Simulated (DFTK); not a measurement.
Write the native input for DFTK 0.8.2 that does the following.

| Item | Value |
| --- | --- |
| Task | single point |
| Functional | PBEsol |
| Potentials or basis | dojo.nc.sr.pbesol.v0_4_1.standard.upf (PBEsol) |
| Cutoff | 1143 eV |
| k mesh | 9 × 9 × 8 |
| Occupations | fermi-dirac, width 0.05 eV |
| Spin | no spin polarisation |
| Valence electrons | S 6, Ti 12 |
| SCF tolerance on the density | 1e-06 |

TiS:

```
Ti S
1.0
     3.26717    0.00000    0.00000
    -1.63359    2.82945    0.00000
     0.00000    0.00000    3.21706
Ti S
1 1
Direct
  0.66667 0.33333 0.00000
  0.00000 0.00000 0.50000
```

The cell comes from a database or a generator and needn't be the stable form of this composition.

One way to write it, as run:

run.jl

```julia
using DFTK
using PseudoPotentialData
using Unitful, UnitfulAtomic
using LinearAlgebra, Printf
include("save.jl")
disable_threading()

# lattice vectors are the columns
lattice = austrip(1u"Å") * [  3.2671707815  -1.6335853908            0.0;
                      0.0   2.8294528953            0.0;
                      0.0            0.0     3.21706211]
symbols   = [:Ti, :S]
positions = [[0.6666666667, 0.3333333333, 0.0],
             [0.0, 0.0, 0.5]]
pseudopotentials = PseudoFamily("dojo.nc.sr.pbesol.v0_4_1.standard.upf")
elements = Dict(s => ElementPsp(s, pseudopotentials) for s in unique(symbols))
atoms    = [elements[s] for s in symbols]

build_model(lattice, positions; symmetries=true) =
    model_DFT(lattice, atoms, positions;
              functionals=PBEsol(),
              temperature=austrip(0.05u"eV"),
              smearing=Smearing.FermiDirac(),
              symmetries)
Ecut  = 42.0  # hartree
kgrid = [9, 9, 8]
tol   = 1e-6
to_GPa = ustrip(uconvert(u"GPa", 1u"hartree/bohr^3"))

model = build_model(lattice, positions)
basis = PlaneWaveBasis(model; Ecut, kgrid)
display(basis)
scfres = self_consistent_field(basis;
                               tol,
                               nbandsalg=AdaptiveBands(model; n_bands_converge=14))
display(scfres.energies)
@printf "Fermi level: %.6f eV\n" ustrip(auconvert(u"eV", something(scfres.εF, NaN)))
forces = compute_forces_cart(scfres)
println("Forces (eV/Å)")
for (s, f) in zip(symbols, forces)
    @printf "%-3s %12.6f %12.6f %12.6f\n" s ustrip.(auconvert.(u"eV/Å", f))...
end
stress = compute_stresses_cart(scfres)
println("Stress (GPa)")
display(round.(stress * to_GPa; digits=4))
println("Levels at the first k-point (eV): ", round.(ustrip.(auconvert.(u"eV", scfres.eigenvalues[1][1:scfres.n_bands_converge])); digits=4))
save_scf!(scfres; forces, stress)
```

Potentials or basis: dojo.nc.sr.pbesol.v0_4_1.standard.upf (PBEsol).

Launch:

```sh
$ julia --threads=1 run.jl  # save.jl only writes the numbers to a file and isn't shown; printed stress counts tension as positive; times include loading and compiling
```

Results of the run:

| Quantity | Value |
| --- | --- |
| Pressure | -5.5 GPa |
| Band gap on the k mesh | none (metal or under the smearing width) |

Wall time 3 min on 1 thread of Intel(R) Xeon(R) 6975P-C (Granite Rapids), on a shared host, peak memory 2.1 GiB.
